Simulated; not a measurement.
Crystal: TaTi.

```
CELL_PARAMETERS angstrom
1.63288 -2.29749 0.00000
1.63288 2.29749 0.00000
0.00000 0.00000 4.68413
ATOMIC_POSITIONS crystal
Ta 0.00000 0.00000 0.00000
Ti 0.50000 0.50000 0.50000
```

The cell comes from a database or a generator and needn't be the stable form of this composition.

Base run:

```yaml
Program: an electronic-structure code
Functional: PBEsol
Potentials_or_basis: all-electron LAPW, non-relativistic
Cutoff: 267 eV
Density_cutoff: 1067 eV
Basis_error_allowed: 0.001 eV/atom
k_mesh: 10 × 10 × 6
Occupations: fermi-dirac, width 0.05 eV
Spin: no spin polarisation
```

Its results: pressure -1.6 GPa.

Task: After a change of settings the same cell gave: pressure -4.4 GPa. Which change was it?
A. functional from PBEsol to LDA; potentials or basis from all-electron LAPW, non-relativistic to all-electron LAPW, scalar-relativistic
B. potentials or basis from all-electron LAPW, non-relativistic to all-electron PAW datasets made for the crystal
C. functional from PBEsol to r2SCAN; potentials or basis from all-electron LAPW, non-relativistic to all-electron LAPW, scalar-relativistic

Result: B.

Caveats: relativity is left out, which matters for the heavier elements (some runs).

Not every run made on this cell is shown here.

Wall-clock times with 2 atoms in the input: LDA band structure, 44 s; r2SCAN band structure, 48 s; PBEsol band structure (4 runs), 44 s to 2.3 min each. They ran on one thread of Arm Neoverse V2 or Intel Xeon at 2.5 GHz (Skylake/Cascade Lake). This isn't a like-for-like benchmark. The hosts were shared, so the times are rough. The program was a development build.
